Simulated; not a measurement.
## Gradients around a point defect in GaN with carbon replacing Ga

Defect: carbon replacing Ga, cell charge +1, 48 atoms; a supercell of GaN (wurtzite type, P6_3mc) built from a structure deposited in the COD, with the ions relaxed around the defect (PBE).

```
C Ga N
1.0
     6.36000    0.00000    0.00000
    -4.77000    8.26188    0.00000
     0.00000    0.00000   10.33200
C Ga N
1 23 24
Direct
  0.16694 0.22334 0.00082
  0.16683 0.22218 0.49582
  0.16651 0.55314 0.00102
  0.16971 0.55506 0.50025
  0.15626 0.88980 0.00095
  0.16716 0.89084 0.50004
  0.67480 0.23061 0.00157
  0.66462 0.21957 0.49914
  0.65741 0.54529 0.00177
  0.66195 0.55329 0.49961
  0.67989 0.89408 0.00178
  0.66942 0.89166 0.49963
  0.33119 0.11178 0.24059
  0.32685 0.11432 0.75413
  0.33137 0.44242 0.24164
  0.32714 0.43624 0.75378
  0.33437 0.77906 0.25094
  0.33636 0.78052 0.74967
  0.83643 0.11205 0.24158
  0.84468 0.11478 0.75360
  0.83467 0.44509 0.25295
  0.83413 0.44467 0.74734
  0.83193 0.77652 0.25203
  0.83016 0.77580 0.74885
  0.16663 0.22249 0.15151
  0.16664 0.22216 0.68270
  0.16664 0.55669 0.18792
  0.17137 0.55528 0.69175
  0.16417 0.88770 0.18795
  0.16713 0.89167 0.69145
  0.66795 0.22369 0.18686
  0.66346 0.21819 0.69359
  0.66732 0.55447 0.18872
  0.65990 0.55230 0.69020
  0.66747 0.88843 0.18865
  0.67095 0.89325 0.69048
  0.33235 0.11218 0.43119
  0.30153 0.13098 0.94955
  0.33096 0.44199 0.43120
  0.30094 0.40070 0.94996
  0.33396 0.77850 0.44016
  0.34225 0.78617 0.93963
  0.83644 0.11274 0.43149
  0.89638 0.13217 0.94949
  0.83373 0.44378 0.44152
  0.83761 0.44694 0.93594
  0.83221 0.77678 0.44054
  0.82123 0.76864 0.93804
```

Sites (sets of like atoms) are named by element and the number of their first atom in this list.

The defect sits at fractional position (0.1669, 0.2233, 0.0008).

Method: Kohn–Sham DFT, PBE, plane waves and PAW, scalar-relativistic, 420 eV cutoff, Γ-centred 4×3×2 k-points, Fermi–Dirac smearing 0.01 eV, cell charge +1.

V_zz is the principal component of the electric field gradient with the largest magnitude, η = (V_xx − V_yy)/V_zz and C_Q = eQV_zz/h.

Moments used: Q(14N) = 20.44 mb; Q(69Ga) = 171.0 mb. A dash for C_Q marks nuclei without such a moment.

The last gradient column comes from a run on the pure host: its own cell of 4 atoms at the same lattice, PBE, 12×12×7 k-points, ions relaxed with PBE. Small differences can come from the two k-meshes. Its pressure is 7 GPa.

Task: List the sites by distance from the defect with their parameters.

Result: The run is not spin-polarised.

```tsv
site	atoms alike	distance (Å)	to the next image (Å)	V_zz (10²¹ V/m²)	η	C_Q (MHz)	V_zz (η) in the pure host
C	1	0.00	6.36	0.27	0.93	–	Ga 0.42 (0.00)
N40	1	1.56	6.54	6.37	0.01	3.15	0.024 (0.00)
N25	1	1.56	6.55	6.59	0.02	3.26	0.024 (0.00)
N44	1	1.58	5.16	6.46	0.11	3.19	0.024 (0.00)
N38	1	1.59	5.15	6.43	0.17	3.18	0.024 (0.00)
Ga15	1	3.08	7.06	4.34	0.77	17.9	0.42 (0.00)
Ga13	1	3.08	5.46	4.03	0.93	16.7	0.42 (0.00)
Ga19	1	3.08	5.47	4.33	0.78	17.9	0.42 (0.00)
Ga9	1	3.10	5.47	4.34	0.69	18.0	0.42 (0.00)
Ga7	1	3.17	3.20	-9.44	0.18	-39.0	0.42 (0.00)
Ga6	1	6.06	6.07	1.26	0.86	5.20	0.42 (0.00)
N41	1	6.65	6.65	-0.22	0.52	-0.110	0.024 (0.00)
```

The nearest sites are listed, then the nearest (where missing) and the farthest of each element, and those where the tensor moves most: 12 of 48 sites, with |V_zz| up to 5.57 on the others.

Against the pure host, among the host's own atoms, the gradient tensor moves most on Ga7 at 3.17 Å, by 9.65 along its most changed direction (V_zz from 0.42 to -9.44); on N41, the farthest listed (6.65 Å), it moves by 0.21. On Ga15, Ga13, Ga19 and Ga9 the largest value lies along another axis than in the host, so the two V_zz can't be compared directly.

The impurity has 4 N at 1.56–1.59 Å.

The defect repeats with the cell of 48 atoms, so it feels its images. Ga7, Ga6 and N41 lie about as near to a second image as to the first, so V_zz and η there (zeros too) aren't those beside a lone defect. The shape of the repeated cell lowers the symmetry of the defect's site from 3m to 1, so η and the spread among like neighbours partly reflect the cell. A uniform background compensates the cell's charge. Where η is near 1 the sign of V_zz means little.

Run times: of two timed runs behind this (inputs of 4 to 48 atoms), the shorter took 47 s of wall time and the longer 10 min, on 1 to 4 threads of Arm Neoverse N1 or Arm Neoverse V1. Launch command of the longer: `dft run input.yaml --threads 4 --pin off --max-ram 8192MiB --backend cpu --events-out ev --progress --plain --runs-dir out`. The machines were shared with other jobs. The program was a development build.
